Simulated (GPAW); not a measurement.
# AgBr (Fm-3m) in GPAW: settings compared, part 2 of 2

GPAW 26.7.0.

**3. Equation of state, PBEsol+D3**

The input, run.py:

```python
import spglib
from ase import Atoms
from ase.calculators.mixing import SumCalculator
from ase.eos import EquationOfState
from ase.io import Trajectory, read
from ase.units import GPa
from dftd3.ase import DFTD3
from gpaw import GPAW, PW, setup_paths

setup_paths.insert(0, '.')

atoms = read('AgBr.cif')
cell, positions, numbers = spglib.find_primitive(
    (atoms.cell[:], atoms.get_scaled_positions(), atoms.numbers), symprec=1e-4)
atoms = Atoms(numbers, cell=cell, scaled_positions=positions, pbc=True)

traj = Trajectory('eos.traj', 'w')
volumes, energies = [], []
for x in [0.94, 0.96, 0.98, 1.0, 1.02, 1.04, 1.06]:
    a = atoms.copy()
    a.set_cell(atoms.cell * x**(1 / 3), scale_atoms=True)
    calc = GPAW(mode=PW(600),
                xc='PBEsol',
                kpts={'size': (7, 7, 7), 'gamma': True},
                occupations={'name': 'fermi-dirac', 'width': 0.05},
                nbands=23,
                convergence={'density': 1e-05, 'energy': 1e-05},
                maxiter=150,
                txt=f'eos-{x:.2f}.txt')
    a.calc = SumCalculator([calc, DFTD3(method='pbesol', damping='d3zero')])
    energies.append(a.get_potential_energy())
    volumes.append(a.get_volume())
    p = -a.get_stress()[:3].mean() / GPa
    calc.write(f'eos-{x:.2f}.gpw')
    traj.write(a)
    print(f'{x:.2f} {volumes[-1]:10.4f} A^3 {energies[-1]:14.6f} eV {p:9.3f} GPa', flush=True)

v0, e0, B = EquationOfState(volumes, energies, eos='birchmurnaghan').fit()
print(f'V0 = {v0:.4f} A^3, E0 = {e0:.6f} eV, B0 = {B / GPa:.2f} GPa')
```

The input, AgBr.cif:

```cif
data_AgBr
_cell_length_a 5.74030000
_cell_length_b 5.74030000
_cell_length_c 5.74030000
_cell_angle_alpha 90.00000000
_cell_angle_beta 90.00000000
_cell_angle_gamma 90.00000000
_space_group_name_H-M_alt 'Fm-3m'
_space_group_name_Hall '-F 4 2 3'
_space_group_IT_number 225
loop_
_space_group_symop_operation_xyz
'x,y,z'
'-x,-y,-z'
'-y,x,z'
'y,-x,-z'
'-x,-y,z'
'x,y,-z'
'y,-x,z'
'-y,x,-z'
'x,-y,-z'
'-x,y,z'
'-y,-x,-z'
'y,x,z'
'-x,y,-z'
'x,-y,z'
'y,x,-z'
'-y,-x,z'
'z,x,y'
'-z,-x,-y'
'z,-y,x'
'-z,y,-x'
'z,-x,-y'
'-z,x,y'
'z,y,-x'
'-z,-y,x'
'-z,x,-y'
'z,-x,y'
'-z,-y,-x'
'z,y,x'
'-z,-x,y'
'z,x,-y'
'-z,y,x'
'z,-y,-x'
'y,z,x'
'-y,-z,-x'
'x,z,-y'
'-x,-z,y'
'-y,z,-x'
'y,-z,x'
'-x,z,y'
'x,-z,-y'
'-y,-z,x'
'y,z,-x'
'-x,-z,-y'
'x,z,y'
'y,-z,-x'
'-y,z,x'
'x,-z,y'
'-x,z,-y'
'x,y+1/2,z+1/2'
'-x,-y+1/2,-z+1/2'
'-y,x+1/2,z+1/2'
[... 62 lines left out ...]
'-z+1/2,-x,-y+1/2'
'z+1/2,-y,x+1/2'
'-z+1/2,y,-x+1/2'
'z+1/2,-x,-y+1/2'
'-z+1/2,x,y+1/2'
'z+1/2,y,-x+1/2'
'-z+1/2,-y,x+1/2'
'-z+1/2,x,-y+1/2'
'z+1/2,-x,y+1/2'
'-z+1/2,-y,-x+1/2'
'z+1/2,y,x+1/2'
'-z+1/2,-x,y+1/2'
'z+1/2,x,-y+1/2'
'-z+1/2,y,x+1/2'
'z+1/2,-y,-x+1/2'
'y+1/2,z,x+1/2'
'-y+1/2,-z,-x+1/2'
'x+1/2,z,-y+1/2'
'-x+1/2,-z,y+1/2'
'-y+1/2,z,-x+1/2'
'y+1/2,-z,x+1/2'
'-x+1/2,z,y+1/2'
'x+1/2,-z,-y+1/2'
'-y+1/2,-z,x+1/2'
'y+1/2,z,-x+1/2'
'-x+1/2,-z,-y+1/2'
'x+1/2,z,y+1/2'
'y+1/2,-z,-x+1/2'
'-y+1/2,z,x+1/2'
'x+1/2,-z,y+1/2'
'-x+1/2,z,-y+1/2'
'x+1/2,y+1/2,z'
'-x+1/2,-y+1/2,-z'
'-y+1/2,x+1/2,z'
'y+1/2,-x+1/2,-z'
'-x+1/2,-y+1/2,z'
'x+1/2,y+1/2,-z'
'y+1/2,-x+1/2,z'
'-y+1/2,x+1/2,-z'
'x+1/2,-y+1/2,-z'
'-x+1/2,y+1/2,z'
'-y+1/2,-x+1/2,-z'
'y+1/2,x+1/2,z'
'-x+1/2,y+1/2,-z'
'x+1/2,-y+1/2,z'
'y+1/2,x+1/2,-z'
'-y+1/2,-x+1/2,z'
'z+1/2,x+1/2,y'
'-z+1/2,-x+1/2,-y'
'z+1/2,-y+1/2,x'
'-z+1/2,y+1/2,-x'
'z+1/2,-x+1/2,-y'
'-z+1/2,x+1/2,y'
'z+1/2,y+1/2,-x'
'-z+1/2,-y+1/2,x'
'-z+1/2,x+1/2,-y'
'z+1/2,-x+1/2,y'
'-z+1/2,-y+1/2,-x'
'z+1/2,y+1/2,x'
'-z+1/2,-x+1/2,y'
'z+1/2,x+1/2,-y'
'-z+1/2,y+1/2,x'
'z+1/2,-y+1/2,-x'
'y+1/2,z+1/2,x'
'-y+1/2,-z+1/2,-x'
'x+1/2,z+1/2,-y'
'-x+1/2,-z+1/2,y'
'-y+1/2,z+1/2,-x'
'y+1/2,-z+1/2,x'
'-x+1/2,z+1/2,y'
'x+1/2,-z+1/2,-y'
'-y+1/2,-z+1/2,x'
'y+1/2,z+1/2,-x'
'-x+1/2,-z+1/2,-y'
'x+1/2,z+1/2,y'
'y+1/2,-z+1/2,-x'
'-y+1/2,z+1/2,x'
'x+1/2,-z+1/2,y'
'-x+1/2,z+1/2,-y'
loop_
_atom_site_label
_atom_site_type_symbol
_atom_site_symmetry_multiplicity
_atom_site_Wyckoff_symbol
_atom_site_fract_x
_atom_site_fract_y
_atom_site_fract_z
_atom_site_occupancy
Ag1 Ag 4 a 0.0000000000 0.0000000000 0.0000000000 1
Br1 Br 4 b 0.5000000000 0.0000000000 0.0000000000 1
```

Potentials or basis: PAW data sets generated in the run's folder for this functional, pw.

On the command line:

```bash
> gpaw-setup -f PBEsol Ag Br
> OMP_NUM_THREADS=1 python run.py
```

Standard output:

```text
__  _  _
 | _ |_)|_||  |
 |__||  | ||/\| - 26.7.0

Input parameters:
  mode=PW(ecut=600.0),
  convergence={'density': 1e-05, 'energy': 1e-05},
  kpts=MonkhorstPack(size=(7, 7, 7), gamma=True),
  maxiter=150,
  nbands=23,
  occupations=Occupations(name='fermi-dirac', width=0.05),
  xc=XC(name='PBEsol')

Diagonalizing LCAO Hamiltonian
Converting LCAO to pw mode

                Br

       Ag

Atoms  # Å, Bohr magnetons
|   | symbol |        x |        y |        z |    initial magnetic moments |
|---|--------|----------|----------|----------|-----------------------------|
| 0 |     Ag | 0.000000 | 0.000000 | 0.000000 | ( 0.0000,  0.0000,  0.0000) |
| 1 |     Br | 2.811559 | 2.811559 | 2.811559 | ( 0.0000,  0.0000,  0.0000) |

Unit cell  # Å
| periodic |        x |        y |        z |  lengths |    angles |
|----------|----------|----------|----------|----------|-----------|
|      yes | 0.000000 | 2.811559 | 2.811559 | 3.976145 | 60.000000 |
|      yes | 2.811559 | 0.000000 | 2.811559 | 3.976145 | 60.000000 |
|      yes | 2.811559 | 2.811559 | 0.000000 | 3.976145 | 60.000000 |

Number of symmetries: 48
Symmetry operations  # r_c * U_cc + t_c -> r_c
|    | kind |            matrix            |
|----|------|------------------------------|
|  0 |  σ   |  1, 0, 0,  1, 0,-1,  1,-1, 0 |
|  1 |  C2  |  1, 0, 0,  1,-1, 0,  1, 0,-1 |
|  2 |  E   |  1, 0, 0,  0, 1, 0,  0, 0, 1 |
|  3 |  σ   |  1, 0, 0,  0, 0, 1,  0, 1, 0 |
|  4 |  C4  |  1, 0,-1,  1, 0, 0,  1,-1, 0 |
|  5 |  S6  |  1, 0,-1,  1,-1, 0,  1, 0, 0 |
|  6 |  σ   |  1, 0,-1,  0, 1,-1,  0, 0,-1 |
|  7 |  C3  |  1, 0,-1,  0, 0,-1,  0, 1,-1 |
|  8 |  S6  |  1,-1, 0,  1, 0, 0,  1, 0,-1 |
|  9 |  C4  |  1,-1, 0,  1, 0,-1,  1, 0, 0 |
| 10 |  C3  |  1,-1, 0,  0,-1, 1,  0,-1, 0 |
| 11 |  σ   |  1,-1, 0,  0,-1, 0,  0,-1, 1 |
| 12 |  σ   |  0, 1, 0,  1, 0, 0,  0, 0, 1 |
| 13 |  C4  |  0, 1, 0,  0, 1,-1, -1, 1, 0 |
| 14 |  C3  |  0, 1, 0,  0, 0, 1,  1, 0, 0 |
| 15 |  S6  |  0, 1, 0, -1, 1, 0,  0, 1,-1 |
| 16 |  C2  |  0, 1,-1,  1, 0,-1,  0, 0,-1 |
| 17 |  σ   |  0, 1,-1,  0, 1, 0, -1, 1, 0 |
| 18 |  S4  |  0, 1,-1,  0, 0,-1,  1, 0,-1 |
| 19 |  C4  |  0, 1,-1, -1, 1, 0,  0, 1, 0 |
| 20 |  C3  |  0, 0, 1,  1, 0, 0,  0, 1, 0 |
| 21 |  σ   |  0, 0, 1,  0, 1, 0,  1, 0, 0 |
| 22 |  S6  |  0, 0, 1,  0,-1, 1, -1, 0, 1 |
| 23 |  C4  |  0, 0, 1, -1, 0, 1,  0,-1, 1 |
| 24 |  S4  |  0, 0,-1,  1, 0,-1,  0, 1,-1 |
| 25 |  C3  |  0, 0,-1,  0, 1,-1,  1, 0,-1 |
| 26 |  C2  |  0, 0,-1,  0,-1, 0, -1, 0, 0 |
| 27 |  S6  |  0, 0,-1, -1, 0, 0,  0,-1, 0 |
| 28 |  S4  |  0,-1, 1,  1,-1, 0,  0,-1, 0 |
| 29 |  C4  |  0,-1, 1,  0, 0, 1, -1, 0, 1 |
| 30 |  C2  |  0,-1, 1,  0,-1, 0,  1,-1, 0 |
| 31 |  σ   |  0,-1, 1, -1, 0, 1,  0, 0, 1 |
| 32 |  C3  |  0,-1, 0,  1,-1, 0,  0,-1, 1 |
| 33 |  S6  |  0,-1, 0,  0, 0,-1, -1, 0, 0 |
| 34 |  S4  |  0,-1, 0,  0,-1, 1,  1,-1, 0 |
| 35 |  C2  |  0,-1, 0, -1, 0, 0,  0, 0,-1 |
| 36 |  C2  | -1, 1, 0,  0, 1, 0,  0, 1,-1 |
| 37 |  S6  | -1, 1, 0,  0, 1,-1,  0, 1, 0 |
| 38 |  S4  | -1, 1, 0, -1, 0, 1, -1, 0, 0 |
| 39 |  C3  | -1, 1, 0, -1, 0, 0, -1, 0, 1 |
| 40 |  S6  | -1, 0, 1,  0, 0, 1,  0,-1, 1 |
| 41 |  C2  | -1, 0, 1,  0,-1, 1,  0, 0, 1 |
| 42 |  C3  | -1, 0, 1, -1, 1, 0, -1, 0, 0 |
| 43 |  S4  | -1, 0, 1, -1, 0, 0, -1, 1, 0 |
| 44 |  C2  | -1, 0, 0,  0, 0,-1,  0,-1, 0 |
| 45 |  i   | -1, 0, 0,  0,-1, 0,  0, 0,-1 |
| 46 |  σ   | -1, 0, 0, -1, 1, 0, -1, 0, 1 |
| 47 |  C2  | -1, 0, 0, -1, 0, 1, -1, 1, 0 |

BZ-sampling:
  Number of BZ points: 343
  Number of IBZ points: 20

  Monkhorst-Pack size: [7, 7, 7]
  Monkhorst-Pack shift: [0, 0, 0]

K-points  # in reciprocal-cell coordinates
|     |                                coordinates |     weight |
|-----|--------------------------------------------|------------|
|   0 | (  0.00000000,   0.00000000,   0.00000000) | 0.00291545 |
|   1 | (  0.14285714,   0.14285714,   0.00000000) | 0.01749271 |
|   2 | (  0.14285714,   0.14285714,   0.14285714) | 0.02332362 |
|   3 | (  0.28571429,   0.14285714,   0.14285714) | 0.03498542 |
|   4 | (  0.28571429,   0.28571429,   0.00000000) | 0.01749271 |
|   5 | (  0.28571429,   0.28571429,   0.14285714) | 0.06997085 |
|   6 | (  0.28571429,   0.28571429,   0.28571429) | 0.02332362 |
|   7 | (  0.42857143,  -0.28571429,  -0.28571429) | 0.03498542 |
|   8 | (  0.42857143,   0.28571429,  -0.42857143) | 0.13994169 |
|   9 | (  0.42857143,   0.28571429,  -0.28571429) | 0.06997085 |
| ... |                                            |            |
|  19 | (  0.42857143,   0.42857143,   0.42857143) | 0.02332362 |

Plane wave coefficients: 1498
Cutoff: 600.0 eV

Spin-components: 1 (collinear spins)
Bands:           23
Projectors:      11
Spin-degeneracy: 2
Datatype:        complex128

Parallelization:
  kpt:    1
  domain: 1
  band:   1

Density:
  Valence electrons: 24.0
  Components: 1
  Grid points: [24 24 24]
  Charge: 0.0  # |e|

Potential:
  Grid points: [24 24 24]

species:
  Ag:
    name:    Silver
    Z:       47.0
    valence: 17
    core:    30
    charge:  0.0  # [|e|]
    compensation charges:
      type: gauss
      rc: 0.40  # [Å]
      lmax: 2
    cutoffs:
      filter: 2.35  # [Å]
      core: 2.19  # [Å]
    projectors
    | kind |    occ | energy [eV] | rcut [Å] |
    |------|--------|-------------|----------|
    |   5s |  1.000 |      -4.417 |    1.286 |
    |   4p |  6.000 |     -58.524 |    1.328 |
    |   5p |  0.000 |      -0.670 |    1.328 |
    |   4d | 10.000 |      -7.455 |    1.180 |
    |    s |        |      22.795 |    1.286 |
    |    d |        |      19.756 |    1.180 |

    Using partial waves for Ag as LCAO basis

  Br:
    name:    Bromine
    Z:       35.0
    valence: 7
    core:    28
    charge:  0.0  # [|e|]
    compensation charges:
      type: gauss
      rc: 0.35  # [Å]
      lmax: 2
    cutoffs:
      filter: 1.98  # [Å]
      core: 2.38  # [Å]
    projectors
    | kind |    occ | energy [eV] | rcut [Å] |
    |------|--------|-------------|----------|
    |   4s |  2.000 |     -20.120 |    1.111 |
    |   4p |  5.000 |      -7.856 |    1.111 |
    |    s |        |       7.091 |    1.111 |
    |    p |        |      19.355 |    1.111 |
    |    d |        |       0.000 |    1.111 |

    Using partial waves for Br as LCAO basis

Reference energy: -215384.324141  # eV

eigensolver:
  PPCG
  Converge bands: occupied
  niter=2

density mixing:
  MSR1-Mixer
  Pratt-step length: 0.05
  Maximum mixing coefficient: 0.75
  Old densities: 10
  SVD Regularization: 0.005
  Good broyden scale: 1.0
  Trust region scale: 1.0
  Backstep threshold: 4.0
  History deletion threshold: 6.0
  Fourier metric: weight=20.0, sigma=0.015

occupation numbers:
  Fermi-Dirac:
    width: 0.0500  # eV

poisson solver:
  ecut: 4800.0  # eV

xc functional:
  name: PBEsol with 2 nearest neighbor stencil

convergence criteria:
- Maximum integral of absolute [dens]ity change: 1e-05 electrons / valence electron
- Maximum [total energy] change in last 3 cyles: 1e-05 eV / valence electron
- Maximum integral of absolute [eigenst]ate change: 4e-08 eV^2 / valence electron
maximum number of iterations: 150

SCF iterations
|iter     | |      energy | eigst |  dens |
|---------|-|-------------|-------|-------|
|iter:   1| |   -5.878963 | -0.74 |       |
|iter:   2| |   -5.856029 | -3.10 | -1.65 |
|iter:   3| |   -5.783384 | -2.71 | -1.69 |
|iter:   4| |   -5.781741 | -4.04 | -2.09 |
|iter:   5| |   -5.781460 | -4.57 | -2.47 |
|iter:   6| |   -5.781476 | -6.23 | -3.31 |
|iter:   7| |   -5.781478c| -7.40c| -3.83 |
|iter:   8| |   -5.781478c| -7.78c| -4.88 |
|iter:   9| |   -5.781478c| -8.75c| -5.62c|

Converged in 9 steps
Energy contributions relative to reference atoms: (reference = -215384.324141)

Energy contributions:
  Kinetic:          11.311612
  Coulomb:         -10.588318
  Zero:              0.041791
  External:          0.000000
  Xc:               -6.546523
  Entropy:          -0.000079
  Spinorbit:         0.000000
  ----------------------------
  Free energy:      -5.781517
  Extrapolated:     -5.781478

dipole moment: (-17.263412, -17.263412, -17.263412)  # |e|*Ang

Fermi level: 5.160
Eigenvalues  # (at kpt = [0.000, 0.000, 0.000])
| band index |      eig [eV] | occ [0-2] |
|------------|---------------|-----------|
|          0 |       -48.971 |     2.000 |
|        ... |               |           |
|          4 |         1.760 |     2.000 |
|          5 |         1.760 |     2.000 |
|          6 |         1.760 |     2.000 |
|          7 |         1.764 |     2.000 |
|          8 |         1.764 |     2.000 |
|          9 |         2.666 |     2.000 |
[... 8 lines left out ...]
|         18 |        16.848 |     0.000 |
|         19 |        16.848 |     0.000 |
|        ... |               |           |
|         22 |        22.817 |     0.000 |

Gap: 0.567 eV
Transition (v -> c):
  (s=0, k=19, n=11, [0.43, 0.43, 0.43]) -> (s=0, k=0, n=12, [0.00, 0.00, 0.00])
Direct/indirect transitions are different
Direct gap: 2.689 eV
Transition at: (s=0, k=0, n=11, [0.00, 0.00, 0.00])

Stress tensor  # eV/Ang^3
|         x |         y |         z |
|-----------|-----------|-----------|
| -0.011352 | -0.000000 |  0.000000 |
| -0.000000 | -0.011352 |  0.000000 |
|  0.000000 |  0.000000 | -0.011352 |

# Writing to eos-0.94.gpw (mode='')
```

Results:

```yaml
Equilibrium_volume: "22.10 Å³/atom (rough: see the caveat)"
Bulk_modulus: 61 GPa (rough)
```

Energy against volume, from the lowest point:
| volume (Å³/atom) | energy (meV/atom) |
| --- | --- |
| 22.225 | 0.00 |
| 22.698 | 2.80 |
| 23.171 | 8.82 |
| 23.644 | 17.61 |
| 24.116 | 28.79 |
| 24.589 | 42.00 |
| 25.062 | 56.97 |

Caveat: the minimum lies near or beyond the end of the volumes run.

**4. Equation of state, PBE**

The input, run.py:

```python
from ase.eos import EquationOfState
from ase.io import Trajectory
from ase.spacegroup import crystal
from ase.units import GPa
from gpaw import GPAW

# Ag 4a
# Br 4b
atoms = crystal(['Ag', 'Br'],
                basis=[[0.0, 0.0, 0.0],
                       [0.5, 0.0, 0.0]],
                spacegroup=225, setting=1,  # Fm-3m
                cellpar=[5.7403, 5.7403, 5.7403, 90.0, 90.0, 90.0],
                primitive_cell=True)

traj = Trajectory('eos.traj', 'w')
volumes, energies = [], []
for x in [0.94, 0.96, 0.98, 1.0, 1.02, 1.04, 1.06]:
    a = atoms.copy()
    a.set_cell(atoms.cell * x**(1 / 3), scale_atoms=True)
    calc = GPAW(mode='lcao',
                h=0.18,
                basis='dz(dzp)',
                xc='PBE',
                kpts={'size': (7, 7, 7), 'gamma': True},
                occupations={'name': 'fermi-dirac', 'width': 0.05},
                convergence={'density': 1e-05, 'energy': 1e-05},
                maxiter=150,
                txt=f'eos-{x:.2f}.txt')
    a.calc = calc
    energies.append(a.get_potential_energy(force_consistent=True))
    volumes.append(a.get_volume())
    calc.write(f'eos-{x:.2f}.gpw')
    traj.write(a)
    print(f'{x:.2f} {volumes[-1]:10.4f} A^3 {energies[-1]:14.6f} eV', flush=True)

v0, e0, B = EquationOfState(volumes, energies, eos='birchmurnaghan').fit()
print(f'V0 = {v0:.4f} A^3, E0 = {e0:.6f} eV, B0 = {B / GPa:.2f} GPa')
```

Potentials or basis: GPAW PAW data sets (gpaw-data 1.2.1), lcao:dz(dzp).

On the command line:

```bash
> OMP_NUM_THREADS=1 python run.py
```

The run converged, but some of its settings lie outside the range that counts as converged, so its numbers aren't taken as properties of the crystal.

What came out:

- Equilibrium volume: outside the volumes run

Caveat: the basis of atomic orbitals isn't converged, which shifts pressures, moduli and gaps.
